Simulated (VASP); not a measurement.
# Cu10N in VASP: a series of runs, part 2 of 2

VASP 6.6.1.

## Step 3: Single point, rev-vdW-DF2

Contents of INCAR:

```
SYSTEM = Cu10N
  PREC = Normal
  ENCUT = 450
  EDIFF = 1E-7
  ISMEAR = 1
  SIGMA = 0.1
  LREAL = Auto
  LASPH = .TRUE.
  NELM = 80
  ALGO = Fast
  ISIF = 2
  LWAVE = .FALSE.
  LCHARG = .FALSE.
  LDIPOL = .TRUE.
  IDIPOL = 3
  DIPOL = 0.5 0.5 0.480
  GGA = MK
  LUSE_VDW = .TRUE.
  AGGAC = 0.0
  PARAM1 = 0.1234
  PARAM2 = 0.711357
  ZAB_VDW = -1.8867
  LVHAR = .TRUE.
  LVACPOTAV = .TRUE.
  ICORELEVEL = 1
  KPAR = 4
```

Contents of KPOINTS:

```
regular mesh
0
G
  8 8 1
  0 0 0
```

Contents of POSCAR:

```
Cu10N                                   
1.0
    3.6070720000      0.0000000000      0.0000000000
    0.0000000000      3.6070720000      0.0000000000
    0.0000000000      0.0000000000     26.2141440000
  Cu              N             
    10     1
Selective dynamics
Direct
     0.0000000000000000    0.5000000000000000    0.3242524300000014   F   F   F
     0.5000000000000000    0.0000000000000000    0.3242524300000014   F   F   F
     0.5000000000000000    0.5000000000000000    0.3930525399999993   F   F   F
     0.0000000000000000    0.0000000000000000    0.3930525399999993   F   F   F
     0.0002327748815956    0.5002327748815956    0.4616581442121653   T   T   T
     0.4997672251184047    0.9997672251184044    0.4616581442121653   T   T   T
     0.4989812417734315    0.5010187582265685    0.5304392352433634   T   T   T
     0.0010187582265686    0.9989812417734316    0.5304392352433634   T   T   T
     0.0128854306938790    0.5128854306938790    0.6002392208283910   T   T   T
     0.4871145693061208    0.9871145693061210    0.6002392208283910   T   T   T
     0.7500000000000000    0.2500000000000000    0.6445141140542503   T   T   T
```

Potentials or basis: VASP PAW PBE potentials, release 64 (Cu, N).

Started as:

```console
cat potpaw_PBE.64/Cu/POTCAR potpaw_PBE.64/N/POTCAR > POTCAR
mpirun -np 4 vasp_std > vasp.out
```

OUTCAR:

```text
SYSTEM = Cu10N
   PREC = Normal
   ENCUT = 450
   EDIFF = 1E-7
   ISMEAR = 1
   LREAL = Auto
   LASPH = .TRUE.
   NELM = 80
   ISIF = 2
   GGA = MK

 ion  position               nearest neighbor table
   1  0.000  0.500  0.324-   3 2.55   4 2.55   4 2.55   3 2.55   2 2.55   2 2.55   2 2.55   2 2.55

   2  0.500  0.000  0.324-   3 2.55   4 2.55   3 2.55   4 2.55   1 2.55   1 2.55   1 2.55   1 2.55

   3  0.500  0.500  0.393-   5 2.55   6 2.55   5 2.55   6 2.55   2 2.55   2 2.55   1 2.55   1 2.55
                             4 2.55   4 2.55   4 2.55   4 2.55
   4  0.000  0.000  0.393-   5 2.55   6 2.55   5 2.55   6 2.55   2 2.55   1 2.55   2 2.55   1 2.55
                             3 2.55   3 2.55   3 2.55   3 2.55
   5  0.000  0.500  0.462-   3 2.55   4 2.55   7 2.55   8 2.55   4 2.55   3 2.55   6 2.55   6 2.55
                             6 2.55   6 2.55   7 2.55   8 2.55
   6  0.500  1.000  0.462-   3 2.55   4 2.55   7 2.55   8 2.55   4 2.55   3 2.55   5 2.55   5 2.55
                             5 2.55   5 2.55   7 2.55   8 2.55
   7  0.499  0.501  0.530-   9 2.53  10 2.53   8 2.54   6 2.55   5 2.55   8 2.55   8 2.55   6 2.55
                             5 2.55   8 2.56   9 2.60  10 2.60
   8  0.001  0.999  0.530-   9 2.53  10 2.53   7 2.54   6 2.55   5 2.55   7 2.55   7 2.55   6 2.55
                             5 2.55   7 2.56   9 2.60  10 2.60
   9  0.013  0.513  0.600-  11 1.77  10 2.42   7 2.53   8 2.53  10 2.55  10 2.55   7 2.60   8 2.60
                            10 2.68
  10  0.487  0.987  0.600-  11 1.77   9 2.42   7 2.53   8 2.53   9 2.55   9 2.55   7 2.60   8 2.60
                             9 2.68
  11  0.750  0.250  0.645-   9 1.77  10 1.77

  LATTYP: Found a simple tetragonal cell.
 ALAT       =     3.6070720000
 C/A-ratio  =     7.2674302038

  Lattice vectors:

 A1 = (   3.6070720000,   0.0000000000,   0.0000000000)
 A2 = (   0.0000000000,   3.6070720000,   0.0000000000)
 A3 = (   0.0000000000,   0.0000000000,  26.2141440000)

Analysis of symmetry for initial positions (statically):
=====================================================================
 Subroutine PRICEL returns:
 Original cell was already a primitive cell.

 Routine SETGRP: Setting up the symmetry group for a
 simple tetragonal supercell.

 Subroutine GETGRP returns: Found  4 space group operations
 (whereof  2 operations were pure point group operations)
 out of a pool of 16 trial point group operations.

The static configuration has the point symmetry C_1h.
 The point group associated with its full space group is C_2v.

Analysis of symmetry for dynamics (positions and initial velocities):
=====================================================================
 Subroutine PRICEL returns:
 Original cell was already a primitive cell.

 Routine SETGRP: Setting up the symmetry group for a
 simple tetragonal supercell.

 Subroutine GETGRP returns: Found  4 space group operations
 (whereof  2 operations were pure point group operations)
 out of a pool of 16 trial point group operations.

The dynamic configuration has the point symmetry C_1h.
 The point group associated with its full space group is C_2v.

Analysis of constrained symmetry for selective dynamics:
=====================================================================
 Subroutine PRICEL returns:
 Original cell was already a primitive cell.

 Routine SETGRP: Setting up the symmetry group for a
 simple tetragonal supercell.

 Subroutine GETGRP returns: Found  4 space group operations
 (whereof  2 operations were pure point group operations)
 out of a pool of 16 trial point group operations.

[... 121 lines left out ...]
   ISIF   =      2    stress and relaxation
   ISYM   =      2    0-nonsym 1-usesym 2-fastsym
   POTIM  = 0.5000    time-step for ionic-motion
   TEBEG  =    0.0;   TEEND  =   0.0 temperature during run
   PSTRESS=    0.0 pullay stress
   NELECT =     115.0000    total number of electrons
   NUPDOWN=      -1.0000    fix difference up-down
   EMIN   =  10.00;   EMAX   =-10.00  energy-range for DOS
   EFERMI =   0.00;   METHOD = LEGACY
   ISMEAR =     1;   SIGMA  =   0.10  broadening in eV -4-tet -1-fermi 0-gaus
   EFERMI_NEDOS =   21; number of points for ismear=-14 and -15
   IALGO  =     68    algorithm
   IMIX   =      4    mixing-type and parameters
     AMIX     =   0.40;   BMIX     =  1.00
     AMIX_MAG =   1.60;   BMIX_MAG =  1.00
  volume/ion in A,a.u.               =      31.01       209.24
  Fermi-wavevector in a.u.,A,eV,Ry     =   1.139442  2.153234 17.664836  1.298329
  Thomas-Fermi vector in A             =   2.276146
   LORBIT       =      0    0 simple, 1 ext, 2 COOP (PROOUT), +10 PAW based schemes
   GGA     = MK    functional components
   LHFCALC =     F    Hartree Fock is set to
   AEXX    =    0.0000 exact exchange contribution
   IVDW_NL    =     1    kernel type
   BPARAM     = 6.3000
   IVDW    =     0    specifies the selected vdW correction
   LEPSILON=     F    determine dielectric tensor
   LRPA    =     F    only Hartree local field effects (RPA)
 non-spin polarized calculation
 RMM-DIIS sequential band-by-band and
 Methfessel and Paxton  Order N= 1 SIGMA  =   0.10
  energy-cutoff  :      450.00
  volume of cell :      341.07
 maximum number of plane-waves:      7427
   NGX = 13   NGY = 13   NGZ = 91

 dipolmoment           0.000000      0.000000     -0.224824 electrons x Angstroem

 number of electron     115.0000051 magnetization

 dipolmoment           0.000000      0.000000      0.165416 electrons x Angstroem

 Free energy of the ion-electron system (eV)
  ---------------------------------------------------
  ext. energy  EPLUGINS =         0.00000000
  ---------------------------------------------------
  free energy    TOTEN  =       -13.94166939 eV

  energy without entropy =      -13.94343673  energy(sigma->0) =      -13.94225850

 the core state eigenenergies are
   1-  1s  -8848.9781  2s  -1061.2124  2p   -915.6811  3s   -112.8923  3p    -70.2715

   2-  1s  -8848.9781  2s  -1061.2124  2p   -915.6811  3s   -112.8923  3p    -70.2715

   3-  1s  -8849.4528  2s  -1061.7519  2p   -916.2154  3s   -113.3147  3p    -70.6833
[... 11 lines left out ...]
   9-  1s  -8849.9248  2s  -1062.2931  2p   -916.7510  3s   -113.7348  3p    -71.0883

  10-  1s  -8849.9248  2s  -1062.2931  2p   -916.7510  3s   -113.7348  3p    -71.0883

  11-  1s   -377.8756

 E-fermi :  -1.0258     XC(G=0):  -5.8780

 val. band max:       -1.0320390574   @ k =   0.3750   0.2500   0.0000
 cond. band min:      -1.0123704099   @ k =  -0.1250   0.3750   0.0000
 fundamental gap:      0.0196686475
 Fermi energy:        -1.0258289554

 k-point     1 :       0.0000    0.0000    0.0000
  band No.  band energies     occupation
      1     -14.9746      2.00000
      2      -9.9631      2.00000
      3      -8.6929      2.00000
      4      -7.0130      2.00000
      5      -6.0710      2.00000
      6      -6.0404      2.00000
[... 260 lines left out ...]
     51      -2.8591      2.00000
     52      -2.7674      2.00000

------------------------ aborting loop because EDIFF is reached ----------------------------------------

  FORCE on cell =-STRESS in cart. coord.  units (eV):
  Direction    XX          YY          ZZ          XY          YZ          ZX
  --------------------------------------------------------------------------------------
  -------------------------------------------------------------------------------------
  Total       -1.7747355     -1.7747355     -1.2622100      1.5414419     -0.0000000     -0.0000000
  in kB       -8.3367911     -8.3367911     -5.9292108      7.2408982     -0.0000000     -0.0000000
  external PRESSURE =      -7.5342643 kB  Pullay stress =       0.0000000 kB

 VOLUME and BASIS-vectors are now :
 -----------------------------------------------------------------------------
  energy-cutoff  :      450.00
  volume of cell :      341.07
      direct lattice vectors                 reciprocal lattice vectors
     3.607072000  0.000000000  0.000000000     0.277233169  0.000000000  0.000000000
     0.000000000  3.607072000  0.000000000     0.000000000  0.277233169  0.000000000
     0.000000000  0.000000000 26.214144000     0.000000000  0.000000000  0.038147345

 POSITION                                       TOTAL-FORCE (eV/Angst)
 -----------------------------------------------------------------------------------
      0.00000      1.80354      8.50000        -0.003690     -0.003690      0.177051
      1.80354      0.00000      8.50000         0.003690      0.003690      0.177051
      1.80354      1.80354     10.30354        -0.005529      0.005529     -0.179125
      0.00000      0.00000     10.30354         0.005529     -0.005529     -0.179125
      0.00084      1.80438     12.10197         0.010297      0.010297      0.004890
      1.80270      3.60623     12.10197        -0.010297     -0.010297      0.004890
      1.79986      1.80721     13.90501         0.007589     -0.007589      0.000575
      0.00367      3.60340     13.90501        -0.007589      0.007589      0.000575
      0.04648      1.85001     15.73476         0.013192      0.013192      0.003703
      1.75706      3.56059     15.73476        -0.013192     -0.013192      0.003703
      2.70530      0.90177     16.89539         0.000000      0.000000     -0.014190
 -----------------------------------------------------------------------------------
    total drift:                               -0.000007     -0.000007     -0.010224

  FREE ENERGIE OF THE ION-ELECTRON SYSTEM (eV)
  ---------------------------------------------------
  free  energy   TOTEN  =       -13.9416693899 eV

  energy  without entropy=      -13.9434367258  energy(sigma->0) =      -13.94225850

Total vdW correction in eV:     20.9261304

 vacuum level on the upper side and lower side of the slab         6.036         3.734
```

Run time: 6 min. Hardware: 4 MPI ranks of Intel Xeon Platinum 8259CL at 2.50GHz (Skylake/Cascade Lake), shared host; peak memory 0.69 GiB.

Results:

```yaml
Free_energy: -13.9417 eV
Largest_force: 0.179 eV/Å
Band_gap_on_the_k_mesh: none (metal or under the smearing width)
Work_function_of_the_upper_face: 7.06 eV
Work_function_of_the_lower_face: 4.76 eV
```

Forces on the atoms (eV/Å):
```
Cu  -0.004 -0.004  0.177
Cu   0.004  0.004  0.177
Cu  -0.006  0.006 -0.179
Cu   0.006 -0.006 -0.179
Cu   0.010  0.010  0.005
Cu  -0.010 -0.010  0.005
Cu   0.008 -0.008  0.001
Cu  -0.008  0.008  0.001
Cu   0.013  0.013  0.004
Cu  -0.013 -0.013  0.004
N    0.000  0.000 -0.014
```

Core levels (eV, on the scale of the bands):
```tsv
atom	levels
1 Cu	1s -8849.0, 2s -1061.2, 2p -915.7, 3s -112.9, 3p -70.3
2 Cu	1s -8849.0, 2s -1061.2, 2p -915.7, 3s -112.9, 3p -70.3
3 Cu	1s -8849.5, 2s -1061.8, 2p -916.2, 3s -113.3, 3p -70.7
4 Cu	1s -8849.5, 2s -1061.8, 2p -916.2, 3s -113.3, 3p -70.7
5 Cu	1s -8849.5, 2s -1061.8, 2p -916.2, 3s -113.3, 3p -70.7
6 Cu	1s -8849.5, 2s -1061.8, 2p -916.2, 3s -113.3, 3p -70.7
```

Caveat: the cutoff is under 1.25 times the usual one of these potentials, so pressure, stress and relaxed cells hold a basis-set (Pulay) error; the PAW data sets were made with another functional, which shifts forces and pressure a little; the run has no spin polarisation.
